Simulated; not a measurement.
**SrO (Fm-3m): Lu in place of Sr**

Aim: put Lu in place of Sr into a supercell of SrO (Fm-3m) with 32 atoms, relax the atoms and find what it costs and how the neighbours respond, in several charge states.

Method: DFT PBE, scalar-relativistic, plane waves, PAW.

4 further runs of the same task are left out: 4 set aside as unsound or not needed.

## (1) The system as given

The cell holds 32 atoms (LuO16Sr15): a = 8.998 Å, b = 8.998 Å, c = 8.998 Å, α = 109.47°, β = 109.47°, γ = 109.47°.

The coordinates of this cell stand in the input of its own run.

The host was relaxed before at PBE: a = 5.195 Å, b = 5.195 Å, c = 5.195 Å, α = 90.00°, β = 90.00°, γ = 90.00° (conventional cell), 17.524 Å³/atom.

Places, in fractions of the supercell: Lu in place of Sr at (0.250, 0.000, 0.250). The start keeps the symmetry of the ideal site.

## (2) Band edges of the host over the zone

input.yaml reads:

```yaml
crystal:
  lattice:
    - [0.0, 2.5974520201, 2.5974520201]
    - [2.5974520201, 0.0, 2.5974520201]
    - [2.5974520201, 2.5974520201, 0.0]
  atoms:
    - { symbol: Sr, position: [0.5, 0.5, 0.5] }
    - { symbol: O, position: [0.0, 0.0, 0.0] }
basis:
  ecutwfc: 420
  xc_grid: 2
kpoints:
  mp_grid: { grid: [8, 8, 8] }
  band_path: { path: [VBM, CBM], npoints: 2 }
hamiltonian:
  xc: pbe
scf:
  occupations: { method: gaussian, width: 0.02 }
output:
  forces: true
  stress: true
  eigenvalues: true
```

Command:

```bash
$ dft run input.yaml --threads 8 --pin off --max-ram 14336MiB --backend cpu --events-out ev --progress --plain --runs-dir out
```

What it wrote, cut to the lines that bear on the results:

```text
Warning: RAYON_NUM_THREADS=8 ignored (pool sized by the plan → 8); use --threads N
[...]
Pseudopotentials: kind: paw
Pseudopotential: Sr, paw, valence charge 10, recommended cutoff 420 eV (normal), Sr.paw
Pseudopotential: O, paw, valence charge 6, recommended cutoff 420 eV (normal), O.paw
Functional definition: PBE
[...]
Crystal: 2 atoms, lattice volume = 35.049 Å³
Basis set: ecut = 420 eV, 701 PW (Γ), exchange–correlation on 50×50×50 points (8 copies of the dense FFT grid, shifted against one another)
Bands: 12, of which v1, the nominal top of the filled ones, is band 8 counted from 1 (7 counted from 0)
Symmetry: 48 space group operations
Space group: Fm-3m (ITA 225), of the structure as read, at distance tolerance 3.3e-5 Å
[...]
NSCF: frozen V_eff on 5 k-points
NSCF: frozen V_eff on 5 k-points
NSCF: frozen V_eff on 5 k-points
NSCF: frozen V_eff on 3 k-points
NSCF: frozen V_eff on 3 k-points
SCF converged after 7 iterations
Free energy (F): -4114.628695 eV
[...]
E sigma→0 (E₀):  -4114.628695 eV
Fermi energy:    9.268603 eV
[...]
--- Forces (eV/Å), atoms counted from 1 ---
  atom   1  Sr     0.00000000    -0.00000000    -0.00000000
  atom   2  O     -0.00000000     0.00000000     0.00000000
[...]
--- Stress (GPa, compression-positive) ---
        0.004841      -0.000000      -0.000000
        0.000000       0.004841       0.000000
        0.000000       0.000000       0.004841
  P = ⅓ Tr σ = 0.0048 GPa (0.048 kbar)
--- Band table (eV; the first three rows and the last of 29) ---
  k-point 0: bands = ["-24.8122", "-7.4195", "-6.4816", "-6.4816", "-6.4816", "7.6055", "7.6055", "7.6055", "11.3958", "13.7951", "13.7951", "13.7951"]
[...]
```

It took 0.58 s on 8 threads of Arm Neoverse V2, shared host; peak memory 0.29 GiB.

Read off: volume 17.524 Å³/atom, pressure 0.00 GPa, gap on the mesh 3.33 eV.

The search over the zone gives a gap of 3.33 eV.

## (3) Dielectric tensors of the host, without U

input.yaml reads:

```yaml
crystal:
  lattice:
    - [0.0, 2.5974520201, 2.5974520201]
    - [2.5974520201, 0.0, 2.5974520201]
    - [2.5974520201, 2.5974520201, 0.0]
  atoms:
    - { symbol: Sr, position: [0.5, 0.5, 0.5] }
    - { symbol: O, position: [0.0, 0.0, 0.0] }
basis:
  ecutwfc: 420
kpoints:
  mp_grid: { grid: [6, 6, 6] }
hamiltonian:
  xc: pbe
scf:
  occupations: { method: fixed }
output: {}
phonons:
  method: dfpt
  dielectric: true
  rigid_motions: translations
```

Command:

```bash
$ dft run input.yaml --threads 8 --pin off --max-ram 14336MiB --backend cpu --events-out ev --progress --plain --runs-dir out
```

What it wrote:

```text
Warning: RAYON_NUM_THREADS=8 ignored (pool sized by the plan → 8); use --threads N
Engine: dft, aarch64-unknown-linux-gnu
Pseudopotentials: kind: paw
Pseudopotential: Sr, paw, valence charge 10, recommended cutoff 420 eV (normal), Sr.paw
Pseudopotential: O, paw, valence charge 6, recommended cutoff 420 eV (normal), O.paw
Functional definition: PBE
  parameter kappa = 0.804
  parameter beta = 0.06672455060314922
  exchange = pbe_x(kappa = kappa, mu = beta*pi^2/3)
  correlation = pbe_c(beta = beta)
Crystal: 2 atoms, lattice volume = 35.049 Å³
Basis set: ecut = 420 eV, 701 PW (Γ), exchange–correlation on 50×50×50 points (8 copies of the dense FFT grid, shifted against one another)
Bands: 12, of which v1, the nominal top of the filled ones, is band 8 counted from 1 (7 counted from 0)
Symmetry: 48 space group operations
k-points: 30 of 216 (irreducible under 8 space group operations, time reversal used)
Non-local potential: Sr, projectors of the file, l = 0: 3, l = 1: 2, l = 2: 2
Non-local potential: O, projectors of the file, l = 0: 2, l = 1: 2, l = 2: 1
PAW form: soft (Blöchl's): semilocal exchange-correlation on the pseudo side does not see the compensation charge
PAW one-centre angular grid: Sr, 110 points (default); XC on 64 Gauss nodes
PAW one-centre angular grid: O, 110 points (default); XC on 64 Gauss nodes
Initial density: superposition of atomic densities (neutral atoms: chi_scale 0, normalization atom), corrected by the library's trained network
Initial wavefunctions: pseudopotential atomic-orbital guess
Functional: x = pbe(κ = 0.804, μ = 0.2195149727645171), c = pbe(β = 0.06672455060314922)
SCF iter   1: F=—  HF=-4114.628356 eV  |F-HF|=—  |Δ(HF+E_count)|=         —  Δρ=3.93e-4  dr2=8.85e-6  ethr=1.77e-3  ⟨swp⟩=5.8  Hψ=2316  notcnv=0  defer=54
preconditioner: auto → none  [insulator: Δε(μ)=3.317 eV  Ē_g=16.069 eV  n_scr=8 (ndim 8)  ℏωp=23.5 eV  f_vac=0.000  ε∞_Penn≈3.1]
SCF iter   2: F=—  HF=-4114.628704 eV  |F-HF|=—  |Δ(HF+E_count)|=   3.48e-4  Δρ=5.84e-4  dr2=1.17e-4  ethr=5.53e-8  ⟨swp⟩=4.1  Hψ=1239  notcnv=0  defer=58
SCF iter   3: F=—  HF=-4114.628703 eV  |F-HF|=—  |Δ(HF+E_count)|=   6.60e-7  Δρ=1.82e-4  dr2=5.20e-6  ethr=5.53e-8  ⟨swp⟩=2.5  Hψ=585  notcnv=0  defer=58
SCF iter   4: F=—  HF=-4114.628750 eV  |F-HF|=—  |Δ(HF+E_count)|=   4.63e-5  Δρ=1.41e-4  dr2=6.53e-6  ethr=3.25e-8  ⟨swp⟩=2.0  Hψ=570  notcnv=0  defer=48
SCF iter   5: F=—  HF=-4114.628751 eV  |F-HF|=—  |Δ(HF+E_count)|=   1.56e-6  Δρ=8.49e-5  dr2=2.35e-6  ethr=3.25e-8  ⟨swp⟩=1.0  Hψ=360  notcnv=0  defer=10
SCF iter   6: F=—  HF=-4114.628751 eV  |F-HF|=—  |Δ(HF+E_count)|=   3.43e-7  Δρ=3.87e-5  dr2=5.01e-7  ethr=1.47e-8  ⟨swp⟩=1.1  Hψ=362  notcnv=0  defer=2
SCF iter   7: F=—  HF=-4114.628750 eV  |F-HF|=—  |Δ(HF+E_count)|=   3.59e-7  Δρ=1.42e-5  dr2=6.66e-8  ethr=3.13e-9  ⟨swp⟩=2.0  Hψ=418  notcnv=0
SCF iter   8: F=—  HF=-4114.628750 eV  |F-HF|=—  |Δ(HF+E_count)|=   1.00e-8  Δρ=6.03e-6  dr2=1.20e-8  ethr=4.16e-10  ⟨swp⟩=1.5  Hψ=395  notcnv=0
SCF iter   9: F=—  HF=-4114.628750 eV  |F-HF|=—  |Δ(HF+E_count)|=   2.09e-9  Δρ=1.55e-6  dr2=8.00e-10  ethr=7.50e-11  ⟨swp⟩=2.0  Hψ=416  notcnv=0
SCF iter  10: F=-4114.628750 eV  HF=-4114.628750 eV  |F-HF|=1.82e-12  |Δ(HF+E_count)|=  1.38e-10  Δρ=3.29e-8  dr2=2.59e-13  ethr=1.00e-12  ⟨swp⟩=7.2  Hψ=2472  notcnv=0
SCF 1 converged in 10 iterations: F = -4114.628750 eV  dr2 = 2.59e-13
NSCF: frozen V_eff on 2 k-points
DFPT response loops at Γ: preconditioner auto → none (the input reference at scf.mixing.eps_inf says where Resta's filter doesn't serve); β = 0.50; Broyden in place of MSR1
── the response to a field inside a basis, on 6×6×6 k-points: an SCF that follows is theirs, and a resumed run solves both again ──
Bands: 9, of which v1, the nominal top of the filled ones, is band 8 counted from 1 (7 counted from 0)
k-points: 28 of 216 (irreducible under 12 space group operations)
Initial density: handed on by an earlier stage of this run
Initial wavefunctions: pseudopotential atomic-orbital guess (no wavefunctions were taken with the density)
Eigensolver: Dense (28 Hₖ)
SCF iter   1: F=—  HF=-4114.630757 eV  |F-HF|=—  |Δ(HF+E_count)|=         —  Δρ=4.54e-4  dr2=1.13e-5  ethr=1.00e-1
preconditioner: auto → none  [insulator: Δε(μ)=3.627 eV  Ē_g=13.943 eV  n_scr=8 (ndim 8)  ℏωp=23.5 eV  f_vac=0.000  ε∞_Penn≈3.8]
SCF iter   2: F=—  HF=-4114.630763 eV  |F-HF|=—  |Δ(HF+E_count)|=   6.34e-6  Δρ=2.17e-4  dr2=7.06e-6  ethr=7.08e-8
SCF iter   3: F=—  HF=-4114.630766 eV  |F-HF|=—  |Δ(HF+E_count)|=   2.33e-6  Δρ=1.58e-4  dr2=4.60e-6  ethr=4.41e-8
SCF iter   4: F=-4114.630765 eV  HF=-4114.630765 eV  |F-HF|=1.47e-8  |Δ(HF+E_count)|=   3.77e-7  Δρ=1.37e-5  dr2=2.10e-8  ethr=2.88e-8
SCF 1 converged in 4 iterations: F = -4114.630765 eV  dr2 = 2.10e-8
DFPT response loops at Γ: mixed as the last ones told, above
SCF converged after 10 iterations
Free energy (F): -4114.628750 eV
Harris-Foulkes:  -4114.628750 eV  (|F-HF|=1.82e-12)
Internal energy: -4114.628750 eV  (E = F + TS)
E sigma→0 (E₀):  -4114.628750 eV
Fermi energy:    7.605909 eV
--- Per-component energies (eV) ---
  E_band       = -63.924357
  E_kinetic    = 422.136590
  E_local      = -878.523989  (includes V_loc(G=0)·N_el)
  E_nonlocal   = 250.055698
  E_hartree    = 238.522795
  E_xc         = -249.122842
  E_vxc        = -258.823909  (∫ρ·V_xc dr)
  E_paw        = -2852.272465  (= ΣΔE_a)
  E_vpaw       = -75.816694  (= ΣTr[D̂ρ^β])
  E_aug_tail   = 0.002366  (compensation charges beyond the density's cutoff)
  E_ewald      = -1045.426904
  E_smearing   = -0.000000  (= −TS)
  E_closure    = 0.000000  (closes the sum)
  Σ components = -4114.628750   (vs F -4114.628750, Δ=0.00e0)
--- Band table (eV; the first three rows and the last of 30) ---
  k-point 0: bands = ["-24.8123", "-7.4191", "-6.4817", "-6.4817", "-6.4817", "7.6059", "7.6059", "7.6059", "11.3960", "13.7950", "13.7950", "13.7950"]
  k-point 1: bands = ["-24.7825", "-7.9662", "-6.5010", "-6.5010", "-6.0105", "6.9067", "7.3041", "7.3041", "12.5270", "13.5797", "14.3049", "14.3049"]
  k-point 2: bands = ["-24.7221", "-8.6197", "-6.5391", "-6.5391", "-5.5096", "5.9213", "6.7825", "6.7825", "13.7201", "14.6337", "15.5427", "15.5427"]
  k-point 29: bands = ["-24.6552", "-7.9576", "-7.2250", "-6.9557", "-6.0762", "6.7667", "7.1314", "7.2666", "12.2489", "15.0583", "15.8760", "18.4039"]
--- Phonons (Γ-DFPT): 2 representative perturbations + reference, on 30 of 216 k-points (Σ response iterations 6) ---
  k mesh reduced under 8 symmetry operations, with k and −k counted as one. Each operation leaves every solved perturbation unchanged. A smaller set is not considered because the run solves the response to a homogeneous field
  ASR residual: 3.268e-5 → 0.000e0 eV/Å²; symmetrization residual: 6.810e-7 eV/Å²
  ASR residual per site (eV/Å²): 6.62e-6 3.27e-5
  Γ frequencies (cm⁻¹): 0.00 0.00 0.00 189.24 189.24 189.24
  ε∞ (high-frequency dielectric tensor):
        3.787643     0.000000    -0.000000
        0.000000     3.787643    -0.000000
       -0.000000    -0.000000     3.787643
  ε⁰ (static dielectric tensor: ions relaxed, cell fixed):
       20.988013     0.000000    -0.000000
        0.000000    20.988013    -0.000000
       -0.000000    -0.000000    20.988013
  ε⁰ − ε∞ (ionic part):
       17.200369     0.000000    -0.000000
        0.000000    17.200369    -0.000000
       -0.000000    -0.000000    17.200369
  softest optical mode at Γ: 189.24 cm⁻¹; the repairs (sum rule, projections) moved no ω² at Γ by more than (0.79 cm⁻¹)²
  Born effective charges Z* (e; rows j = field, columns β = displacement):
    site 0:
         2.43638   -0.00000   -0.00000
         0.00000    2.43638   -0.00000
         0.00000   -0.00000    2.43638
    site 1:
        -2.43638    0.00000    0.00000
        -0.00000   -2.43638    0.00000
        -0.00000    0.00000   -2.43638
  Z* charge neutrality: 1.736e-3 e pre-enforcement
  solved inside a basis spanned on kpoints, on 6×6×6 k-points, its susceptibility summed on 10×10×10: ε∞ is read to err by 9.6e-3, Z* by 1.2e-2 e (field_mesh: kpoints solves on kpoints); Z* is corrected for what the basis lacks
  optical modes at Γ without the LO–TO term, one row a degenerate level:
      ω (cm⁻¹)  modes    IR ((D/Å)²/amu)
        189.24      3            30.3680
  optical modes at Γ + LO–TO along q̂ = [1.0000, 0.0000, 0.0000]:
      ω (cm⁻¹)  modes    IR ((D/Å)²/amu)
        189.24      2            20.2453
        445.47      1            10.1227
  optical modes at Γ + LO–TO along q̂ = [0.0000, 1.0000, 0.0000]:
      ω (cm⁻¹)  modes    IR ((D/Å)²/amu)
        189.24      2            20.2453
        445.47      1            10.1227
  optical modes at Γ + LO–TO along q̂ = [0.0000, 0.0000, 1.0000]:
      ω (cm⁻¹)  modes    IR ((D/Å)²/amu)
        189.24      2            20.2453
        445.47      1            10.1227
```

Wall time 3.1 s (8 threads of Arm Neoverse V2, shared host); peak memory 0.37 GiB.

ε∞ = 3.79 and ε0 = 20.99 (means of the diagonals); ε0 goes into the corrections for charged cells.

## (4) The perfect crystal in the supercell of 32 atoms

input.yaml reads:

```yaml
crystal:
  lattice:
    - [5.1949040401, -5.1949040401, 5.1949040401]
    - [-5.1949040401, 5.1949040401, 5.1949040401]
    - [-5.1949040401, -5.1949040401, -5.1949040401]
  atoms:
    - { symbol: Sr, position: [0.25, 0.0, 0.25] }
    - { symbol: Sr, position: [0.5, 0.0, 0.0] }
    - { symbol: Sr, position: [0.75, 0.0, 0.75] }
    - { symbol: Sr, position: [0.0, 0.25, 0.25] }
    - { symbol: Sr, position: [0.25, 0.25, 0.0] }
    - { symbol: Sr, position: [0.0, 0.0, 0.5] }
    - { symbol: Sr, position: [0.75, 0.5, 0.25] }
    - { symbol: Sr, position: [0.5, 0.25, 0.75] }
    - { symbol: Sr, position: [0.75, 0.25, 0.5] }
    - { symbol: Sr, position: [0.0, 0.5, 0.0] }
    - { symbol: Sr, position: [0.5, 0.75, 0.25] }
    - { symbol: Sr, position: [0.25, 0.5, 0.75] }
    - { symbol: Sr, position: [0.75, 0.75, 0.0] }
    - { symbol: Sr, position: [0.5, 0.5, 0.5] }
    - { symbol: Sr, position: [0.0, 0.75, 0.75] }
    - { symbol: Sr, position: [0.25, 0.75, 0.5] }
    - { symbol: O, position: [0.25, 0.25, 0.5] }
    - { symbol: O, position: [0.5, 0.25, 0.25] }
    - { symbol: O, position: [0.75, 0.25, 0.0] }
    - { symbol: O, position: [0.0, 0.5, 0.5] }
    - { symbol: O, position: [0.25, 0.5, 0.25] }
    - { symbol: O, position: [1.0, 0.25, 0.75] }
    - { symbol: O, position: [0.75, 0.75, 0.5] }
    - { symbol: O, position: [0.5, 0.5, 0.0] }
    - { symbol: O, position: [0.75, 0.5, 0.75] }
    - { symbol: O, position: [0.0, 0.75, 0.25] }
    - { symbol: O, position: [0.5, 0.0, 0.5] }
    - { symbol: O, position: [0.25, 0.75, 0.0] }
    - { symbol: O, position: [0.75, 0.0, 0.25] }
    - { symbol: O, position: [0.5, 0.75, 0.75] }
    - { symbol: O, position: [0.0, 0.0, 0.0] }
    - { symbol: O, position: [0.25, 0.0, 0.75] }
basis:
  ecutwfc: 420
  xc_grid: 2
kpoints:
  mp_grid: { grid: [2, 2, 2], shift: [0.5, 0.5, 0.5] }
hamiltonian:
  xc: pbe
scf:
  occupations: { method: gaussian, width: 0.02 }
output:
  forces: true
  stress: true
  eigenvalues: true
  write_density: true
  write_potential: true
  elf: true
  volumetric_format: npy
```

Command:

```bash
$ dft run input.yaml --threads 8 --pin off --max-ram 14336MiB --backend cpu --events-out ev --progress --plain --runs-dir out
```

What it wrote, cut to the lines that bear on the results:

```text
Warning: RAYON_NUM_THREADS=8 ignored (pool sized by the plan → 8); use --threads N
[...]
Pseudopotentials: kind: paw
Pseudopotential: Sr, paw, valence charge 10, recommended cutoff 420 eV (normal), Sr.paw
Pseudopotential: O, paw, valence charge 6, recommended cutoff 420 eV (normal), O.paw
Functional definition: PBE
[...]
Crystal: 32 atoms, lattice volume = 560.780 Å³
[...]
  atom   4  Sr     0.00000000     0.00000000    -0.00000000
  atom   5  Sr     0.00000000     0.00000000     0.00000000
  atom   6  Sr    -0.00000000     0.00000000    -0.00000000
  atom   7  Sr     0.00000000    -0.00000000     0.00000000
  atom   8  Sr     0.00000000    -0.00000000     0.00000000
[...]
--- Stress (GPa, compression-positive) ---
        0.011400      -0.000000      -0.000000
        0.000000       0.011400      -0.000000
       -0.000000      -0.000000       0.011400
  P = ⅓ Tr σ = 0.0114 GPa (0.114 kbar)
--- Band table (eV) ---
[...]
```

Run time: 3.3 s. Hardware: 8 threads of Arm Neoverse V2, shared host; peak memory 1.2 GiB.

In short: volume 17.524 Å³/atom, pressure 0.01 GPa, gap on the mesh 3.67 eV.

## (5) Charge 0, atoms relaxed

Changes to input.yaml since step 4:

```diff
@@ -6,3 +6,3 @@
   atoms:
-    - { symbol: Sr, position: [0.25, 0.0, 0.25] }
+    - { symbol: Lu, position: [0.25, 0.0, 0.25], spin: 0.143 }
     - { symbol: Sr, position: [0.5, 0.0, 0.0] }
@@ -22,4 +22,4 @@
     - { symbol: Sr, position: [0.25, 0.75, 0.5] }
-    - { symbol: O, position: [0.25, 0.25, 0.5] }
-    - { symbol: O, position: [0.5, 0.25, 0.25] }
+    - { symbol: O, position: [0.25, 0.25, 0.5], spin: 0.143 }
+    - { symbol: O, position: [0.5, 0.25, 0.25], spin: 0.143 }
     - { symbol: O, position: [0.75, 0.25, 0.0] }
@@ -31,9 +31,17 @@
     - { symbol: O, position: [0.75, 0.5, 0.75] }
-    - { symbol: O, position: [0.0, 0.75, 0.25] }
-    - { symbol: O, position: [0.5, 0.0, 0.5] }
-    - { symbol: O, position: [0.25, 0.75, 0.0] }
+    - { symbol: O, position: [0.0, 0.75, 0.25], spin: 0.143 }
+    - { symbol: O, position: [0.5, 0.0, 0.5], spin: 0.143 }
+    - { symbol: O, position: [0.25, 0.75, 0.0], spin: 0.143 }
     - { symbol: O, position: [0.75, 0.0, 0.25] }
     - { symbol: O, position: [0.5, 0.75, 0.75] }
-    - { symbol: O, position: [0.0, 0.0, 0.0] }
+    - { symbol: O, position: [0.0, 0.0, 0.0], spin: 0.143 }
     - { symbol: O, position: [0.25, 0.0, 0.75] }
+  host:
+    lattice:
+      - [0.0, 2.5974520201, 2.5974520201]
+      - [2.5974520201, 0.0, 2.5974520201]
+      - [2.5974520201, 2.5974520201, 0.0]
+    atoms:
+      - { symbol: Sr, position: [0.5, 0.5, 0.5] }
+      - { symbol: O, position: [0.0, 0.0, 0.0] }
 basis:
@@ -47,6 +55,11 @@
   occupations: { method: gaussian, width: 0.02 }
+  lower_state_search: "off"
 output:
   forces: true
-  stress: true
+  stress: false
   eigenvalues: true
+  populations: true
+  charged_corrections:
+    defect_position: [0.25, 0.0, 0.25]
+    epsilon: [[20.988, 0.0, 0.0], [0.0, 20.988, 0.0], [0.0, 0.0, 20.988]]
   write_density: true
@@ -55 +68,7 @@
   volumetric_format: npy
+magnetization:
+  spin_polarized: true
+relax:
+  adjacent_minimum: "off"
+  f_tol: 0.03
+  max_steps: 40
```

Command:

```bash
$ dft run input.yaml --threads 8 --pin off --max-ram 14336MiB --backend cpu --events-out ev --progress --plain --runs-dir out
```

What it wrote, cut to the lines that bear on the results:

```text
Warning: RAYON_NUM_THREADS=8 ignored (pool sized by the plan → 8); use --threads N
Lu: projections on atomic orbitals take those of the free atom [Kr 4d10] 4f14 5s2 5p6 5d1 6s2, of charge +0.00 (hamiltonian.pseudopotentials.projection_atoms); the dataset's partial waves leave at most 5.1e-5 of an orbital's norm unspanned inside its sphere
[...]
Pseudopotentials: kind: paw
Pseudopotential: Lu, paw, valence charge 25, recommended cutoff 420 eV (normal), Lu.paw
[...]
Starting moments: Σ|m| = 1.001 μB on 7 of 32 sites; this step starts from the density that it was given
[...]
spin=Collinear: Resta preconditioning applied to the charge; magnetization (m = ρ↑ − ρ↓) channel mixes plain (no charge-response kernel on spin).
[...]
SCF iter   6: F=-77021.858452 eV  HF=-77021.858484 eV  |F-HF|=3.16e-5  |Δ(HF+E_count)|=   3.54e-5  Δρ=4.18e-5 (↑4.18e-5 ↓4.02e-5)  dr2=3.14e-5  dr2_m=1.68e-7  M=0.500 μB ∫|m|=0.643 μB  ethr=3.33e-8  ⟨swp⟩=20.0  Hψ=7248  notcnv=0
```

## (6) The output, continued: Lu_Sr, charge +0, atoms relaxed at the host's cell

The log, continued, cut to the lines that bear on the results:

```text
[...]
relax step   2: F+E_penalty+E_count = -77021.85845247 eV  Δ(F+E_penalty+E_count) = -9.474e-1 eV  max|allowed force component| = 2.575e-1 eV/Å  Δτ_max = 0.1953 Å  (6 SCF iters, dr2 threshold 1.00e-4 eV, accepted)
[...]
relax step   4: F+E_penalty+E_count = -77021.96550472 eV  Δ(F+E_penalty+E_count) = -1.266e-2 eV  max|allowed force component| = 9.766e-3 eV/Å  Δτ_max = 0.0233 Å  (6 SCF iters, dr2 threshold 1.98e-6 eV, accepted)
[...]
  atom   1  Lu    -0.00000000     0.00000000     0.00000000
  atom   2  Sr     0.00206589    -0.00000000     0.00206589
  atom   3  Sr    -0.00000000    -0.00000000     0.00000000
  atom   4  Sr    -0.00206589     0.00206589    -0.00000000
  atom   5  Sr     0.00000000     0.00206589     0.00206589
  atom   6  Sr    -0.00206589     0.00000000    -0.00206589
  atom   7  Sr    -0.00000000     0.00000000    -0.00000000
  atom   8  Sr    -0.00206589    -0.00206589    -0.00000000
[...]
--- Band table (eV) ---
[...]
```

(Continued in part 2 of 3.)
